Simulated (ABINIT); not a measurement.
# MnPt3 (Pm-3m) in ABINIT: single point with PBE

Aim: the single point of MnPt3 with PBE.

Program: ABINIT 10.8.3 (patched build). These are calculated values, not measurements. Logs are shortened: lines on timing, memory, paths and dates and some standing lists are left out, and cuts for length are marked. The log counts tension as positive stress, the text compression.

## 1. The crystal as given

The structure is cubic, space group Pm-3m (No. 221). The conventional cell has a = 3.900 Å, b = 3.900 Å, c = 3.900 Å, α = 90.00°, β = 90.00°, γ = 90.00°. Pt (site symmetry 4/mmm) is surrounded by 8 Pt at 2.76 Å and 4 Mn at 2.76 Å. Mn (site symmetry m-3m) is surrounded by 12 Pt at 2.76 Å.

## 2. Single point, PBE, collinear spin, ferromagnetic start

run.abi

```
pp_dirpath "./"
pseudos "Pt.GGA_PBE-JTH.xml, Mn.GGA_PBE-JTH.xml"

acell 7.369931886 7.369931886 7.369931886
rprim
     1.0000000000     0.0000000000     0.0000000000
     0.0000000000     1.0000000000     0.0000000000
     0.0000000000     0.0000000000     1.0000000000
ntypat 2
znucl 78 25
natom 4
typat 1 1 1 2
xred
     0.5000000000     0.5000000000     0.0000000000
     0.5000000000     0.0000000000     0.5000000000
     0.0000000000     0.5000000000     0.5000000000
     0.0000000000     0.0000000000     0.0000000000

ecut 26.0
pawecutdg 48.0
pawxcdev 0

kptopt 1
ngkpt 7 7 7
nshiftk 1
shiftk 0.0 0.0 0.0

ixc 11

nband 28
occopt 3
tsmear 0.05 eV

nsppol 2
spinat
     0.0000000000     0.0000000000     0.0000000000
     0.0000000000     0.0000000000     0.0000000000
     0.0000000000     0.0000000000     0.0000000000
     0.0000000000     0.0000000000     5.0000000000

nstep 100
tolvrs 1.0e-9

iomode 3
prtwf 0
prtden 0
prteig 0
prtebands 0
enunit 2
```

Potentials or basis: JTH PAW PBE v2.0.

Launch:

```bash
$ abinit run.abi > log 2>&1
```

run.abo:

```text
.Version 10.8.3 of ABINIT
 Symmetries : space group Pm -3 m (#221); Bravais cP (primitive cubic)
================================================================================
 Values of the parameters that define the memory need of the present run
     intxc =       0    ionmov =       0      iscf =      17    lmnmax =      18
     lnmax =       6     mgfft =      36  mpssoang =       3    mqgrid =    3001
     natom =       4  nloc_mem =       2    nspden =       2   nspinor =       1
    nsppol =       2      nsym =      48    n1xccc =       1    ntypat =       2
    occopt =       3   xclevel =       2
       mpw =        2552          nfft =       46656          nkpt =          20
 PAW method is used; the additional fine FFT grid is defined by:
   mgfftf=        48    nfftf =    110592
================================================================================
================================================================================

--------------------------------------------------------------------------------
------------- Echo of variables that govern the present computation ------------
--------------------------------------------------------------------------------
 -outvars: echo values of preprocessed input variables --------
            acell      7.3699318860E+00  7.3699318860E+00  7.3699318860E+00 Bohr
              amu      1.95080000E+02  5.49380500E+01
             ecut      2.60000000E+01 Hartree
           enunit           2
              ixc          11
         kptrlatt        7    0    0      0    7    0      0    0    7
          kptrlen      5.15895232E+01
            natom           4
            nband          28
            ngfft          36      36      36
          ngfftdg          48      48      48
             nkpt          20
           nspden           2
           nsppol           2
            nstep         100
             nsym          48
           ntypat           2
           occopt           3
        pawecutdg      4.80000000E+01 Hartree
         pawxcdev           0
           prtden           0
        prtebands           0
           prteig           0
            prtwf           0
          spgroup         221
           spinat      0.0000000000E+00  0.0000000000E+00  0.0000000000E+00
                       0.0000000000E+00  0.0000000000E+00  0.0000000000E+00
                       0.0000000000E+00  0.0000000000E+00  0.0000000000E+00
                       0.0000000000E+00  0.0000000000E+00  5.0000000000E+00
           tolvrs      1.00000000E-09
           tsmear      1.83746611E-03 Hartree
            typat      1  1  1  2
           useylm           1
           xangst      1.9499999987E+00  1.9499999987E+00  0.0000000000E+00
                       1.9499999987E+00  0.0000000000E+00  1.9499999987E+00
                       0.0000000000E+00  1.9499999987E+00  1.9499999987E+00
                       0.0000000000E+00  0.0000000000E+00  0.0000000000E+00
            xcart      3.6849659430E+00  3.6849659430E+00  0.0000000000E+00
                       3.6849659430E+00  0.0000000000E+00  3.6849659430E+00
                       0.0000000000E+00  3.6849659430E+00  3.6849659430E+00
                       0.0000000000E+00  0.0000000000E+00  0.0000000000E+00
             xred      5.0000000000E-01  5.0000000000E-01  0.0000000000E+00
                       5.0000000000E-01  0.0000000000E+00  5.0000000000E-01
                       0.0000000000E+00  5.0000000000E-01  5.0000000000E-01
                       0.0000000000E+00  0.0000000000E+00  0.0000000000E+00
            znucl       78.00000   25.00000

================================================================================

 chkinp: Checking input parameters for consistency.

================================================================================
== DATASET  1 ==================================================================

--- !DatasetInfo
iteration_state: {dtset: 1, }
dimensions: {natom: 4, nkpt: 20, mband: 28, nsppol: 2, nspinor: 1, nspden: 2, mpw: 2552, }
cutoff_energies: {ecut:  26.0, pawecutdg:  48.0, }
[... 146 lines left out ...]
 rms dE/dt=  0.0000E+00; max dE/dt=  0.0000E+00; dE/dt below (all hartree)
    1       0.000000000000      0.000000000000      0.000000000000
    2       0.000000000000      0.000000000000      0.000000000000
    3       0.000000000000      0.000000000000      0.000000000000
    4       0.000000000000      0.000000000000      0.000000000000

 cartesian coordinates (angstrom) at end:
    1      1.94999999866638     1.94999999866638     0.00000000000000
    2      1.94999999866638     0.00000000000000     1.94999999866638
    3      0.00000000000000     1.94999999866638     1.94999999866638
    4      0.00000000000000     0.00000000000000     0.00000000000000

 cartesian forces (hartree/bohr) at end:
    1     -0.00000000000000    -0.00000000000000    -0.00000000000000
    2     -0.00000000000000    -0.00000000000000    -0.00000000000000
    3     -0.00000000000000    -0.00000000000000    -0.00000000000000
    4     -0.00000000000000    -0.00000000000000    -0.00000000000000
 frms,max,avg= 0.0000000E+00 0.0000000E+00   0.000E+00  0.000E+00  0.000E+00 h/b

 cartesian forces (eV/Angstrom) at end:
    1     -0.00000000000000    -0.00000000000000    -0.00000000000000
    2     -0.00000000000000    -0.00000000000000    -0.00000000000000
    3     -0.00000000000000    -0.00000000000000    -0.00000000000000
    4     -0.00000000000000    -0.00000000000000    -0.00000000000000
 frms,max,avg= 0.0000000E+00 0.0000000E+00   0.000E+00  0.000E+00  0.000E+00 e/A
 length scales=  7.369931886000  7.369931886000  7.369931886000 bohr
              =  3.899999997333  3.899999997333  3.899999997333 angstroms
 Fermi (or HOMO) energy (hartree) =   0.32875   Average Vxc (hartree)=  -0.45107
 Magnetization (Bohr magneton)=  4.23018133E+00
 Total spin up =  2.46150907E+01   Total spin down =  2.03849093E+01
 Eigenvalues (hartree) for nkpt=  20  k points, SPIN UP:
 kpt#   1, nband= 28, wtk=  0.00292, kpt=  0.0000  0.0000  0.0000 (reduced coord)
  -2.64968   -1.50069   -1.50069   -1.50069   -0.03023    0.07199    0.09474    0.09474
   0.10213    0.10213    0.10213    0.20536    0.20536    0.20536    0.26893    0.26893
   0.31312    0.31312    0.32073    0.32073    0.32073    0.33146    0.34810    0.34810
   0.34810    0.39430    0.39430    0.39430
      occupation numbers for kpt#   1
   1.00000    1.00000    1.00000    1.00000    1.00000    1.00000    1.00000    1.00000
   1.00000    1.00000    1.00000    1.00000    1.00000    1.00000    1.00000    1.00000
   0.99980    0.99980    0.98746    0.98746    0.98746    0.18598    0.00003    0.00003
   0.00003    0.00000    0.00000    0.00000
 prteigrs : prtvol=0 or 1, do not print more k-points.

 Eigenvalues (hartree) for nkpt=  20  k points, SPIN DOWN:
 kpt#   1, nband= 28, wtk=  0.00292, kpt=  0.0000  0.0000  0.0000 (reduced coord)
  -2.49857   -1.35277   -1.35277   -1.35277   -0.02625    0.07660    0.10817    0.10817
   0.11089    0.11089    0.11089    0.23024    0.23024    0.23024    0.29322    0.29322
   0.33663    0.35381    0.35381    0.35381    0.40139    0.40139    0.40139    0.40982
   0.40982    0.42418    0.42418    0.42418
      occupation numbers for kpt#   1
   1.00000    1.00000    1.00000    1.00000    1.00000    1.00000    1.00000    1.00000
   1.00000    1.00000    1.00000    1.00000    1.00000    1.00000    1.00000    1.00000
   0.01355    0.00000    0.00000    0.00000    0.00000    0.00000    0.00000    0.00000
   0.00000    0.00000    0.00000    0.00000
 prteigrs : prtvol=0 or 1, do not print more k-points.

 Fermi (or HOMO) energy (eV) =   8.94579   Average Vxc (eV)= -12.27422
 Eigenvalues (   eV  ) for nkpt=  20  k points, SPIN UP:
 kpt#   1, nband= 28, wtk=  0.00292, kpt=  0.0000  0.0000  0.0000 (reduced coord)
 -72.10147  -40.83573  -40.83573  -40.83573   -0.82250    1.95882    2.57788    2.57788
   2.77910    2.77910    2.77910    5.58817    5.58817    5.58817    7.31797    7.31797
   8.52032    8.52032    8.72749    8.72749    8.72749    9.01961    9.47241    9.47241
   9.47241   10.72935   10.72935   10.72935
 prteigrs : prtvol=0 or 1, do not print more k-points.

 Eigenvalues (   eV  ) for nkpt=  20  k points, SPIN DOWN:
 kpt#   1, nband= 28, wtk=  0.00292, kpt=  0.0000  0.0000  0.0000 (reduced coord)
 -67.98956  -36.81068  -36.81068  -36.81068   -0.71443    2.08452    2.94356    2.94356
   3.01746    3.01746    3.01746    6.26514    6.26514    6.26514    7.97901    7.97901
   9.16017    9.62773    9.62773    9.62773   10.92238   10.92238   10.92238   11.15180
  11.15180   11.54266   11.54266   11.54266
 prteigrs : prtvol=0 or 1, do not print more k-points.

--- !EnergyTerms
iteration_state     : {dtset: 1, }
comment             : Components of total free energy in Hartree
kinetic             :  3.66865635951957E+01
hartree             :  3.19917796881624E+01
xc                  : -1.24199740354011E+01
Ewald energy        : -1.60338216865570E+02
psp_core            :  1.41101727256319E+01
local_psp           : -9.54392284006627E+01
PAW spherical_terms : -5.27416083140865E-01
internal            : -1.85936319375785E+02
'-kT*entropy'       : -8.62521133394229E-04
total_energy        : -1.85937181896918E+02
total_energy_eV     : -5.05960847408626E+03
...

--- !EnergyTermsDC
iteration_state     : {dtset: 1, }
comment             : '"Double-counting" decomposition of free energy'
band_energy         : -6.22531529946093E+00
Ewald energy        : -1.60338216865570E+02
psp_core            :  1.41101727256319E+01
xc_dc               : -2.94687955879561E+01
PAW spherical_terms : -4.01418719645570E+00
internal            : -1.85936342223811E+02
'-kT*entropy'       : -8.62521133394229E-04
total_energy_dc     : -1.85937204744944E+02
total_energy_dc_eV  : -5.05960909581273E+03
...

--- !EnergyTermsWithPAWCore
iteration_state     : {dtset: 1, }
comment             : 'Components of total free energy, including PAW core contributions'
Total energy        : -5.63999101419500E+04
Total energy DC     : -5.63999101647980E+04
Total energy (eV)   : -1.53471973911122E+06
Total energy DC (eV): -1.53471973973295E+06
...

 Cartesian components of stress tensor (hartree/bohr^3)
  sigma(1 1)= -1.82333645E-04  sigma(3 2)=  0.00000000E+00
  sigma(2 2)= -1.82333645E-04  sigma(3 1)=  0.00000000E+00
  sigma(3 3)= -1.82333645E-04  sigma(2 1)=  0.00000000E+00

-Cartesian components of stress tensor (GPa)         [Pressure=  5.3644E+00 GPa]
- sigma(1 1)= -5.36444105E+00  sigma(3 2)=  0.00000000E+00
- sigma(2 2)= -5.36444105E+00  sigma(3 1)=  0.00000000E+00
- sigma(3 3)= -5.36444105E+00  sigma(2 1)=  0.00000000E+00

== END DATASET(S) ==============================================================
================================================================================

 -outvars: echo values of variables after computation  --------
            acell      7.3699318860E+00  7.3699318860E+00  7.3699318860E+00 Bohr
           etotal     -1.8593720474E+02
            fcart     -0.0000000000E+00 -0.0000000000E+00 -0.0000000000E+00
                      -0.0000000000E+00 -0.0000000000E+00 -0.0000000000E+00
                      -0.0000000000E+00 -0.0000000000E+00 -0.0000000000E+00
                      -0.0000000000E+00 -0.0000000000E+00 -0.0000000000E+00
           strten     -1.8233364510E-04 -1.8233364510E-04 -1.8233364510E-04
                       0.0000000000E+00  0.0000000000E+00  0.0000000000E+00
           xangst      1.9499999987E+00  1.9499999987E+00  0.0000000000E+00
                       1.9499999987E+00  0.0000000000E+00  1.9499999987E+00
                       0.0000000000E+00  1.9499999987E+00  1.9499999987E+00
                       0.0000000000E+00  0.0000000000E+00  0.0000000000E+00
             xred      5.0000000000E-01  5.0000000000E-01  0.0000000000E+00
                       5.0000000000E-01  0.0000000000E+00  5.0000000000E-01
                       0.0000000000E+00  5.0000000000E-01  5.0000000000E-01
                       0.0000000000E+00  0.0000000000E+00  0.0000000000E+00
 Calculation completed.
```

Run time: 4.4 min. Hardware: 1 thread of Arm Neoverse V1, shared host; peak memory 0.24 GiB.

What came out:

- Free energy: -5059.6091 eV
- Pressure: 5.4 GPa
- Band gap on the k mesh: none (metal or under the smearing width)
- Net moment: 4.23 μB per cell
- Site moments: Pt +0.15; Mn +3.66 μB
- Valence electrons inside the program's atomic spheres: Pt 8.64; Mn 13.10

Levels at points of the mesh, in eV from the Fermi level:
Spin up:
| k point | band 22 | band 23 | band 24 | band 25 | band 26 | band 27 |
| --- | --- | --- | --- | --- | --- | --- |
| (0.00, 0.00, 0.00) | 0.07 | 0.53 | 0.53 | 0.53 | 1.78 | 1.78 |
Spin down:
```tsv
k point	band 18	band 19	band 20	band 21	band 22	band 23
(0.00, 0.00, 0.00)	0.68	0.68	0.68	1.98	1.98	1.98
```
